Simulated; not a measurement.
TiAg:

```
Ag Ti
1.0
     2.90381    0.00000    0.00000
     0.00000    2.90381    0.00000
     0.00000    0.00000    8.13270
Ag Ti
2 2
Direct
  0.50000 0.00000 0.62675
  0.00000 0.50000 0.37325
  0.50000 0.00000 0.11651
  0.00000 0.50000 0.88349
```

The cell comes from a database or a generator and needn't be the stable form of this composition.

Program: an electronic-structure code. Alike in all runs: task band structure; potentials or basis all-electron LAPW, scalar-relativistic; no spin polarisation; cell as given; k mesh 9 × 9 × 4; cutoff (eV) 220; smearing fermi-dirac 0.05 eV; basis error allowed 0.002 eV/atom.

Question: Order these runs on this cell by their pressure, lowest first.
A. level LDA
B. level r2SCAN
C. level PBEsol

Answer: A (-8.0 GPa), C (-3.7 GPa), B (-0.3 GPa).

Timing: 3 timed runs behind this (inputs of 4 atoms) took 22 to 27 s of wall time each, on 2 threads of Arm Neoverse V2. The hosts were shared, so the times are rough. The program was a development build.
